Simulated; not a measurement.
Run this with the program through its Python package and show what comes out.

`soc.py`
```python
# -*- coding: utf-8 -*-
'''What spin-orbit coupling does to the bands of MgCdTe2.'''

import dft as az


def main():
    crystal = (
        az.Lattice.from_parameters(4.611189, 4.611189, 22.519816, alpha=90, beta=90, gamma=120)
        .space_group(160)
        .atom('Mg', [1 / 3, 2 / 3, 0.165847])
        .atom('Cd', [0.0, 0.0, 0.000506])
        .atom('Te', [0.0, 0.0, 0.126609])
        .atom('Te', [1 / 3, 2 / 3, 0.29037])
        .primitive()
    )

    setup = crystal.calculation()
    setup = setup.functional('pbesol')
    setup = setup.kpoints(6, 6, 6)
    setup = setup.occupations('fixed')
    setup = setup.band_table()
    for label, variant in (('scalar-relativistic', setup), ('spin-orbit', setup.spin(soc=True))):
        summary = variant.run(threads=1).report
        zero = summary['band_edges_ev'][0] if summary.get('band_edges_ev') else summary['fermi_energy_ev']
        near = [round(e - zero, 3) for e in summary['eigenvalues_ev'][0] if abs(e - zero) < 4]
        print(label)
        print('  band edges (eV):', [round(e, 3) for e in summary.get('band_edges_ev') or []] or 'none reported')
        print('  levels at k =', summary['kpoints_frac'][0], 'within 4 eV of the zero:', near)


if __name__ == '__main__':
    main()
```

```console
$ python soc.py
DeckWarning: basis.ecutwfc = 420 eV, auto-derived from the records' recommended cutoffs: set by Mg (normal level)
scalar-relativistic
  band edges (eV): [5.601, 6.804]
  levels at k = [0.0, 0.0, 0.0] within 4 eV of the zero: [-3.831, -0.748, -0.748, -0.076, -0.0, 0.0, 1.203, 2.519]
spin-orbit
  band edges (eV): [5.873, 6.812]
  levels at k = [0.0, 0.0, 0.0] within 4 eV of the zero: [-1.317, -1.317, -0.844, -0.844, -0.77, -0.77, -0.062, -0.062, -0.0, 0.0, 0.939, 0.939, 2.248, 2.248]
```
(Warnings from the package without file and line, repeats left out.)

Reading the output:
- The computed bands are complete only to about 5.0 eV above the Fermi level.
- This cell is a computed structure, which may not be the phase found in nature.
- Gaps and levels are Kohn-Sham values on a finite set of k-points.
- With spin-orbit coupling each level holds one electron and, with inversion or at time-reversal points, comes in pairs; a window in energy can cut a split set.
- Finished in 2.2 min on 1 thread of Arm Neoverse V1, with other jobs on the host, peak memory 1 GiB.
